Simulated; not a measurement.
# InCo3N: convergence with xc grid

Crystal: InCo3N.

```
In Co N
1.0
     3.82710    0.00000    0.00000
     0.00000    3.82710    0.00000
     0.00000    0.00000    3.82710
In Co N
1 3 1
Cartesian
  0.0000 0.0000 0.0000
  0.0000 1.9136 1.9136
  1.9136 0.0000 1.9136
  1.9136 1.9136 0.0000
  1.9136 1.9136 1.9136
```

The cell comes from a database or a generator and needn't be the stable form of this composition.

| Property | Result |
| --- | --- |
| Program | unnamed code |
| Task | convergence study |
| Functional | r2SCAN |
| Potentials or basis | built-in PAW |
| Cutoff | 500 eV (not typed: the program's choice for these potentials) |
| k mesh | 6 × 6 × 6 |
| Occupations | fermi-dirac, width 0.05 eV |
| Spin | collinear spin, ferromagnetic start |
| Starting moments | [0.0, 2.0, 2.0, 2.0, 0.0] μB |

These are the settings of the first run; the series varies xc grid, with any setting tied to it.

Hardware: 2 threads of Intel(R) Xeon(R) Processor @ 2.50GHz (Skylake/Cascade Lake) (shared host).

```csv
xc grid,"energy less the tightest run, at zero smearing (meV/atom)",pressure (GPa),SCF cycles,CPU time (s),peak memory (GiB)
1,0.97,-0.71,19,54,0.51
2,0.03,-0.67,18,54,0.51
3,0.02,-0.67,18,53,0.54
4,0.01,-0.67,18,57,0.58
5,0.00,-0.67,18,58,0.67
```

Against the tightest run, the energy stays within 1 meV/atom from 1 on; the pressure stays within 0.1 GPa from 1 on. The tightest run that finished is the yardstick and may itself not be fully converged.

Caveat, for the tightest run too: the magnetic or orbital state may not be the lowest; the PAW data sets come from PBE, with cores solved anew for the run's functional, which leaves a small shift of forces and pressure.
